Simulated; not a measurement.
# Relaxing YAlSi

Computed with an electronic-structure code, DFT PBEsol, scalar-relativistic, plane waves, PAW. Run with 420 eV cutoff, 10×4×6 k-mesh, Gaussian smearing of 0.10 eV, no spin polarisation.

What was changed: biaxial strain in the a-b plane, c and atoms relaxed: +2.0 %.

Command:

```bash
dft run input.yaml --threads 1 --pin off --max-ram 2560MiB --backend cpu --events-out ev --progress --plain --runs-dir out
```

Input:

```yaml
crystal:
  lattice:
    - [4.0560173139, 0.0, 0.0]
    - [0.0, 10.4019552358, 0.0]
    - [0.0, 0.0, 5.6024679577]
  atoms:
    - { symbol: "Y", position: [0.0, 0.3046718378, 0.25] }
    - { symbol: "Y", position: [0.5, 0.1953281622, 0.75] }
    - { symbol: "Y", position: [0.5, 0.8046718378, 0.25] }
    - { symbol: "Y", position: [0.0, 0.6953281622, 0.75] }
    - { symbol: Al, position: [0.0, 0.0, 0.0] }
    - { symbol: Al, position: [0.0, 0.0, 0.5] }
    - { symbol: Al, position: [0.5, 0.5, 0.0] }
    - { symbol: Al, position: [0.5, 0.5, 0.5] }
    - { symbol: Si, position: [0.5, 0.0989921079, 0.25] }
    - { symbol: Si, position: [0.0, 0.4010078921, 0.75] }
    - { symbol: Si, position: [0.0, 0.5989921079, 0.25] }
    - { symbol: Si, position: [0.5, 0.9010078921, 0.75] }
basis:
  ecutwfc: 420
kpoints:
  mp_grid: { grid: [10, 4, 6] }
hamiltonian:
  xc: pbesol
scf:
  occupations: { method: gaussian, width: 0.1 }
output:
  forces: true
  stress: true
  eigenvalues: true
relax:
  adjacent_minimum: "off"
  f_tol: 0.008
  max_steps: 40
  cell: { stress_tol: 0.015, fix: [a, b, gamma] }
```

F is the free energy. Steps run on the plane waves of an earlier cell, but the last one, and at times one on the way, on a freshly chosen basis, so a repeated geometry can differ a little in energy. The held parts of the cell keep their stress, so P needn't end at zero.

Steps:

| step | F − F(1) (eV) | largest force component (eV/Å) | V (Å³/atom) | P (GPa) |
| --- | --- | --- | --- | --- |
| 1 | 0.0000 | 0.031 | 19.698 | -2.40 |
| 2 | -0.0018 | 0.016 | 19.892 | -3.23 |
| 3 | -0.0050 | 0.007 | 19.807 | -2.87 |
| 4 | -0.0050 | 0.009 | 19.804 | -2.85 |
| 5 | -0.0050 | 0.001 | 19.804 | -2.85 |
| 6 | -0.0052 | 0.001 | 19.804 | -2.85 |

Relaxed structure:

```xyz
12
Lattice="4.0560 0.0000 0.0000 0.0000 10.4020 0.0000 0.0000 0.0000 5.6327" Properties=species:S:1:pos:R:3 pbc="T T T"
Y     0.0000    3.1786    1.4082
Y     2.0280    2.0224    4.2245
Y     2.0280    8.3796    1.4082
Y     0.0000    7.2234    4.2245
Al    0.0000    0.0000    0.0000
Al    0.0000    0.0000    2.8163
Al    2.0280    5.2010    0.0000
Al    2.0280    5.2010    2.8163
Si    2.0280    1.0383    1.4082
Si    0.0000    4.1627    4.2245
Si    0.0000    6.2393    1.4082
Si    2.0280    9.3636    4.2245
```

The structure is orthorhombic, space group Cmcm (No. 63). Conventional cell: a = 4.056 Å, b = 10.402 Å, c = 5.633 Å, α = 90.00°, β = 90.00°, γ = 90.00°. Y (site symmetry m2m) has 5 Si at 2.95 to 3.06 Å and 4 Al at 3.19 Å as nearest neighbours. Around Al (site symmetry 2/m) lie 4 Si at 2.68 Å and 2 Al at 2.82 Å. Around Si (site symmetry m2m) lie 4 Al at 2.68 Å and 5 Y at 2.95 to 3.06 Å.

The run converged. It took 5.1 min on 1 thread of Intel(R) Xeon(R) Platinum 8259CL CPU @ 2.50GHz (Skylake/Cascade Lake) (shared host), peak memory 0.93 GiB.